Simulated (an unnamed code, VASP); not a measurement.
# Two plane-wave programs on ZrB2

The input POSCAR:

```
ZrB2
1.0
    3.1675246616      0.0000000000      0.0000000000
   -1.5837623308      2.7431568240      0.0000000000
    0.0000000000      0.0000000000      3.5523880600
Zr B
1 2
Direct
    0.0000000000      0.0000000000      0.0000000000
    0.3333333300      0.6666666700      0.5000000000
    0.6666666700      0.3333333300      0.5000000000
```

File INCAR.step1:

```
PREC = Accurate
ENCUT = 600
ISMEAR = 0
SIGMA = 0.1
LREAL = F
LASPH = T
NELM = 100
GGA = PE
ALGO = Normal
EDIFF = 1E-4
LWAVE = T
LCHARG = F
```

File INCAR.step2:

```
PREC = Accurate
ENCUT = 600
EDIFF = 1E-6
ISMEAR = 0
SIGMA = 0.1
LREAL = F
LASPH = T
NELM = 100
ALGO = Normal
ISIF = 3
LWAVE = F
LCHARG = F
METAGGA = R2SCAN
LMIXTAU = T
IBRION = 2
NSW = 100
EDIFFG = -0.01
ISTART = 1
```

File KPOINTS:

```
regular mesh
0
Gamma
  15 15 12
```

Input for the unnamed code:

```yaml
crystal:
  lattice:
    - [3.1675246616, 0.0, 0.0]
    - [-1.5837623308, 2.743156824, 0.0]
    - [0.0, 0.0, 3.55238806]
  atoms:
    - { symbol: Zr, position: [0.0, 0.0, 0.0] }
    - { symbol: B, position: [0.33333333, 0.66666667, 0.5] }
    - { symbol: B, position: [0.66666667, 0.33333333, 0.5] }
basis:
  ecutwfc: 500
kpoints:
  mp_grid: { grid: [15, 15, 12] }
hamiltonian:
  xc: r2scan
scf:
  occupations: { method: gaussian, width: 0.1 }
output:
  forces: true
  stress: true
  eigenvalues: true
relax:
  adjacent_minimum: "off"
  f_tol: 0.01
  max_steps: 80
  cell: { stress_tol: 0.05 }
```

Alike in both runs: task relaxation of cell and atoms; functional r2SCAN; k mesh 15 × 15 × 12; occupations gaussian, width 0.1 eV; no spin polarisation.

```csv
,VASP,unnamed code
version,VASP 6.6.1,unnamed code
potentials or method,"VASP PAW PBE potentials, release 64 (Zr_sv, B)","scalar-relativistic, plane waves, PAW"
plane-wave cutoff (eV),600,500
valence electrons in the cell,18,18
```

|  | VASP | unnamed code | unnamed code less VASP |
| --- | --- | --- | --- |
| gap on the k mesh at the Fermi level, each at its own relaxed structure (eV) | none | none | - |
| relaxed volume (Å³/atom) | 10.29 | 10.28 | -0.005 |
| relaxed cell length with the largest relative difference (Å) | 3.552 | 3.552 | -0.0007 |

A gap of «none» marks a metal or a gap that the smearing closes.

Caveats: the relaxation stopped at its first step, so nothing moved; the PAW data sets were made with another functional, which shifts forces and pressure a little (VASP).
